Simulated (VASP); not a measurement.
# EuS (Fm-3m) in VASP: a series of runs, part 2 of 2

VASP 6.6.1. The steps go on from the part before.

### 3 Relaxation of cell and atoms, PBE+D3(BJ)+U, collinear spin, ferromagnetic start

INCAR

```
SYSTEM = EuS
PREC     = Accurate       ! precision mode
ENCUT    = 600            ! plane-wave cutoff, eV
EDIFF    = 1E-7           ! SCF threshold, eV
ISMEAR   = 0              ! smearing method
SIGMA    = 0.02           ! smearing width, eV
LREAL    = .False.        ! projectors in reciprocal space
LASPH    = .True.         ! aspherical terms in the spheres
NELM     = 200            ! most SCF steps
ALGO     = Normal         ! electronic algorithm
ISIF     = 3              ! what is computed and relaxed
LWAVE    = .False.        ! write WAVECAR
LCHARG   = .False.        ! write CHGCAR
ISPIN    = 2              ! spin polarisation
MAGMOM   = 7.55 0         ! initial moments
LORBIT   = 11             ! projections on sites
LMAXMIX  = 6              ! l up to which the mixer works
LDAU     = .True.         ! DFT+U
LDAUTYPE = 2            
LDAUL    = 3 -1           ! shell
LDAUU    = 6 0            ! U, eV
LDAUJ    = 0 0          
LDAUPRINT= 1            
GGA      = PE             ! functional
IVDW     = 12             ! dispersion correction
IBRION   = 2              ! ionic algorithm
NSW      = 80             ! ionic steps
EDIFFG   = -0.001         ! ionic threshold
GGA_COMPAT= .False.      
NELMIN   = 4
```

KPOINTS

```
Automatic mesh
0
Gamma
  12 12 12
  0 0 0
```

POSCAR

```
EuS
1.0
    0.0000000000      2.9576772755      2.9576772755
    2.9576772755      0.0000000000      2.9576772755
    2.9576772755      2.9576772755      0.0000000000
Eu S
1 1
Direct
    0.0000000000      0.0000000000      0.0000000000
    0.5000000000      0.5000000000      0.5000000000
```

Potentials or basis: VASP PAW PBE potentials, release 64 (Eu, S).

On the command line:

```
cat potpaw_PBE.64/Eu/POTCAR potpaw_PBE.64/S/POTCAR > POTCAR
mpirun -np 1 vasp_std > vasp.out
```

OUTCAR:

```text
SYSTEM = EuS
   PREC = Accurate
   ENCUT = 600
   EDIFF = 1E-7
   ISMEAR = 0
   LREAL = .False.
   LASPH = .True.
   NELM = 200
   ISIF = 3
   ISPIN = 2
   LORBIT = 11
   GGA = PE
   IVDW = 12
   IBRION = 2
   NSW = 80
   EDIFFG = -0.001
   NELMIN = 4
 IVDW          = 12

 ion  position               nearest neighbor table
   1  0.000  0.000  0.000-   2 2.96   2 2.96   2 2.96   2 2.96   2 2.96   2 2.96
   2  0.500  0.500  0.500-   1 2.96   1 2.96   1 2.96   1 2.96   1 2.96   1 2.96

  LATTYP: Found a face centered cubic cell.
 ALAT       =     5.9153545510

[... 442 lines left out ...]

 number of electron      23.0000000 magnetization       7.0000000

 Free energy of the ion-electron system (eV)
  ---------------------------------------------------
  ext. energy  EPLUGINS =         0.00000000
  ---------------------------------------------------
  free energy    TOTEN  =       -19.13112396 eV

  energy without entropy =      -19.13112396  energy(sigma->0) =      -19.13112396

 E-fermi :   3.6122     XC(G=0):  -9.6565

 val. band max:        3.4129193617   @ k =   0.0000   0.0000   0.0000
 cond. band min:       3.7184216748   @ k =   0.5000   0.5000   0.0000
 fundamental gap:      0.3055023131
 Fermi energy:         3.6121601346

 spin component 1

 k-point     1 :       0.0000    0.0000    0.0000
  band No.  band energies     occupation
      1     -36.2269      1.00000
      2     -15.1071      1.00000
      3     -15.1071      1.00000
      4     -15.1071      1.00000
      5      -9.0932      1.00000
      6       1.3663      1.00000
[... 1084 lines left out ...]
  FREE ENERGIE OF THE ION-ELECTRON SYSTEM (eV)
  ---------------------------------------------------
  free  energy   TOTEN  =       -19.8051942825 eV

  energy  without entropy=      -19.8051942825  energy(sigma->0) =      -19.80519428

 reached required accuracy - stopping structural energy minimisation

 total charge

# of ion       s       p       d       f       tot
--------------------------------------------------
    1        2.030   5.791   0.256   6.823  14.899
    2        1.317   2.458   0.000   0.000   3.775
--------------------------------------------------
tot          3.347   8.249   0.256   6.823  18.674

 magnetization (x)

# of ion       s       p       d       f       tot
--------------------------------------------------
    1       -0.016  -0.117   0.048   6.803   6.718
    2       -0.006  -0.058   0.000   0.000  -0.064
--------------------------------------------------
tot         -0.022  -0.175   0.048   6.803   6.654
```

OSZICAR:

```text
N       E                     dE             d eps       ncg     rms          rms(c)
DAV:   1     0.168769411546E+03    0.16877E+03   -0.96762E+03  6784   0.561E+03
DAV:   2     0.180514421408E+02   -0.15072E+03   -0.13174E+03  7143   0.383E+02
[... 79 lines left out ...]
DAV:   3    -0.191311237971E+02   -0.62978E-05   -0.71813E-06  9254   0.255E-02    0.864E-02
DAV:   4    -0.191311235764E+02    0.22063E-06   -0.15791E-06  8389   0.338E-02    0.366E-02
DAV:   5    -0.191311237045E+02   -0.12812E-06   -0.39565E-07  8106   0.359E-03    0.403E-02
DAV:   6    -0.191311238551E+02   -0.15053E-06   -0.71105E-07  8544   0.670E-03    0.228E-02
DAV:   7    -0.191311239933E+02   -0.13827E-06   -0.60441E-08  5499   0.669E-03    0.452E-03
DAV:   8    -0.191311239606E+02    0.32752E-07   -0.19873E-08  4550   0.319E-03
  11 F= -.19805194E+02 E0= -.19805194E+02  d E =-.871899E-06  mag=     7.0000
```

Wall time 15 min (1 thread of Intel Xeon Platinum 8259CL at 2.50GHz (Skylake/Cascade Lake), shared host); peak memory 0.38 GiB.

Results:

| Property | Result |
| --- | --- |
| Free energy | -19.8052 eV |
| Relaxed volume | 25.87 Å³/atom |
| Relaxed cell | a = 4.182 Å, b = 4.182 Å, c = 4.182 Å, α = 60.00°, β = 60.00°, γ = 60.00° |
| Space group after relaxing (to 0.05 Å) | Fm-3m (No. 225) |
| Energy gained by relaxing | 0.0 meV/atom |
| Ionic steps | 11 |
| Pressure after relaxing | 0.0 GPa |
| Band gap on the k mesh | 0.31 eV, indirect (least direct gap 0.59 eV) |
| Net moment | 7.00 μB per cell |
| Site moments | Eu +6.72; S -0.06 μB |
| Valence electrons inside the program's atomic spheres | Eu 14.90; S 3.77 |
| Dispersion energy per atom | -0.337 eV |

Final structure:
```yaml
crystal:
  lattice:
    - [0.00000, 2.95741, 2.95741]
    - [2.95741, 0.00000, 2.95741]
    - [2.95741, 2.95741, 0.00000]
  atoms:
    - { symbol: Eu, position: [0.00000, 0.00000, 0.00000] }
    - { symbol: S, position: [0.50000, 0.50000, 0.50000] }
```

Levels at points of the mesh, in eV from the valence-band top:
Spin up:
```
           k point  band 12  band 13  band 14  band 15  band 16  band 17  band 18  band 19
(0.00, 0.00, 0.00)    -0.59     0.00     0.00     0.00     2.10     2.28     2.28     2.28
(0.50, 0.00, 0.00)    -0.62    -0.62    -0.60    -0.59     4.10     4.54     5.02     5.02
(0.50, 0.50, 0.00)    -0.64    -0.61    -0.28    -0.28     0.31     4.38     4.53     5.92
```
Spin down:
```
           k point  band 6  band 7  band 8  band 9  band 10  band 11
(0.00, 0.00, 0.00)   -1.55   -1.55   -1.55    2.56     2.93     2.93
(0.50, 0.00, 0.00)   -4.20   -2.77   -2.77    4.25     5.23     6.01
(0.50, 0.50, 0.00)   -2.70   -1.91   -1.91    0.83     5.14     5.23
```

Eigenvalues of the final occupation matrices:
| site | spin | trace | eigenvalues |
| --- | --- | --- | --- |
| site 1 f | 1 | 6.82 | 0.97 0.97 0.97 0.97 0.98 0.98 0.98 |
| site 1 f | 2 | 0.01 | 0.00 0.00 0.00 0.00 0.00 0.00 0.00 |

Caveat: spin-orbit coupling is left out, which moves the levels of the heavy elements; a cell with one magnetic atom can't hold antiferromagnetic order, which such compounds often take. A k mesh can miss the band edges.
